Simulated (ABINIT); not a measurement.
The system is NbC (Niobocarbide).

```
CELL_PARAMETERS angstrom
0.00000 2.23455 2.23455
2.23455 0.00000 2.23455
2.23455 2.23455 0.00000
ATOMIC_POSITIONS crystal
Nb 0.00000 0.00000 0.00000
C 0.50000 0.50000 0.50000
```

Program: ABINIT 10.8.3 (patched build). Alike in all runs: no spin polarisation; cell as given; smearing fermi-dirac 0.05 eV. Hardware: 1 thread of Arm Neoverse V1, on a shared host.

Problem. Order these runs on this cell by their wall time, lowest first.
A. task band structure; level PBEsol; potentials or basis PseudoDojo NC SR PBEsol v0.4 stringent; k mesh 10 × 10 × 10; cutoff (eV) 1116; mesh quality not flagged
B. task single point; level PBE; potentials or basis JTH PAW PBE v2.0; k mesh 10 × 10 × 10; cutoff (eV) 517; fine-grid cutoff 1034.03 eV; mesh quality not flagged
C. task single point; level LDA; potentials or basis JTH PAW LDA v2.0; k mesh 6 × 6 × 6; cutoff (eV) 544; fine-grid cutoff 1088.46 eV; mesh quality coarse
D. task band structure; level r2SCAN; potentials or basis JTH PAW LDA v2.0; k mesh 10 × 10 × 10; cutoff (eV) 653; fine-grid cutoff 1251.72 eV; mesh quality not flagged
E. task single point; level r2SCAN; potentials or basis JTH PAW PBE v2.0; k mesh 6 × 6 × 6; cutoff (eV) 653; fine-grid cutoff 1251.72 eV; mesh quality coarse

Solution. C (5.6 s), B (15 s), E (31 s), A (79 s), D (210 s).

Caveats: some runs use coarse meshes.
